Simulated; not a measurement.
TiPd: strain energy, fitted

TiPd, P4/mmm, a = 2.792 Å, c = 3.834 Å. The structure is a Materials Project entry; whether it is the stable form wasn't checked. The program: PBEsol, PAW, 420 eV, Γ-centred 16×16×12 mesh on 2 atoms, Gaussian smearing 0.10 eV; no spin polarisation. Series: biaxial strain in the a-b plane, c and atoms relaxed; x is the strain in per cent. y is the free energy over the unstrained cell, V0 = 14.947 Å³/atom.

```tsv
x (%)	y (meV/atom)
-6.0	97.26
-4.0	39.29
-2.0	?
0.0	0.00
2.0	7.30
4.0	26.31
6.0	49.10
```

Fit y = c2 x² + c3 x³ to the other rows, turn c2 into a modulus, and predict the missing energy.

Least squares on the rows shown. y = 2.0357 x² − 0.11066 x³. In eV per unit strain² c2 is 20.36; M is the biaxial modulus (E = M V0 ε²): 20.36 × 160.2 / (14.947) = 218 GPa. At x = -2.0 the fit asked for gives 9.03 meV/atom. The run gave 8.98 meV/atom, so the fit is 0.05 meV/atom too high, within the rms miss on the fitted rows (0.42 meV/atom).

Wall times with 2 atoms in the input, where recorded: PBEsol single point, 7.7 s; PBEsol cell relaxation (6 runs), 19 to 26 s each. They ran on one thread (processor not recorded). This isn't a like-for-like benchmark. The program was a development build.
